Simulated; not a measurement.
# Ti₂Sn: do energies and stresses tell the same story?

All numbers below come from DFT r2SCAN, scalar-relativistic, plane waves, PAW.

Cutoff 500 eV; k points 12×12×6 on the computed 6-atom cell (Γ-centred); Gaussian smearing, width 0.10 eV; no spin polarisation.

Relaxed cell: P6_3/mmc, a = 4.730 Å, b = 4.730 Å, c = 5.618 Å, α = 90.00°, β = 90.00°, γ = 120.00°, 6 atoms in the primitive cell. Whether it is the stable form of this composition wasn't checked.

Energies at zero smearing and pressures from the stress tensor, at volumes with shape and atoms relaxed:
| V (Å³/atom) | E − E(first) (meV/atom) | P (GPa) |
| --- | --- | --- |
| 15.967 | 0.00 | 20.47 |
| 16.511 | -58.39 | 14.09 |
| 17.055 | -96.72 | 8.64 |
| 17.600 | -117.91 | 3.99 |
| 18.144 | -124.46 | 0.00 |
| 18.688 | -118.47 | -3.40 |
| 19.233 | -101.77 | -6.31 |
| 19.958 | -65.52 | -9.54 |

Task: Check P = −dE/dV between neighbouring volumes, and get the bulk modulus from the pressures alone.

Result: With 1 eV/Å³ = 160.2 GPa:
| middle V (Å³/atom) | −ΔE/ΔV (GPa) | mean P (GPa) |
| --- | --- | --- |
| 16.239 | 17.188 | 17.283 |
| 16.783 | 11.282 | 11.367 |
| 17.327 | 6.238 | 6.314 |
| 17.872 | 1.926 | 1.995 |
| 18.416 | -1.761 | -1.699 |
| 18.960 | -4.917 | -4.854 |
| 19.595 | -8.002 | -7.922 |

The two differ by 0.10 GPa at most. The mean of two end pressures misses the average over a step by about ΔV² P″/12, up to 0.08 GPa here; with that taken off 0.02 GPa remains. Around V = 18.144 Å³/atom, the two neighbours give B = −V ΔP/ΔV = 18.144 × 7.39 / 1.089 = 123.1 GPa, against B0 = 122.6 GPa from the Birch–Murnaghan fit of the energies.

Wall-clock times with 6 atoms in the input, where recorded: r2SCAN fixed-volume relaxation (7 runs), 98 s to 2.9 min each; r2SCAN single point, 3.1 min; r2SCAN cell relaxation, 4.6 min. They ran on one thread of Arm Neoverse V2. Launch command: `dft run input.yaml --threads 1 --pin off --max-ram 2560MiB --backend cpu --events-out ev --progress --plain --runs-dir out`. The times give a sense of scale, and aren't a controlled comparison. The hosts were shared with other jobs. The program was a development build.
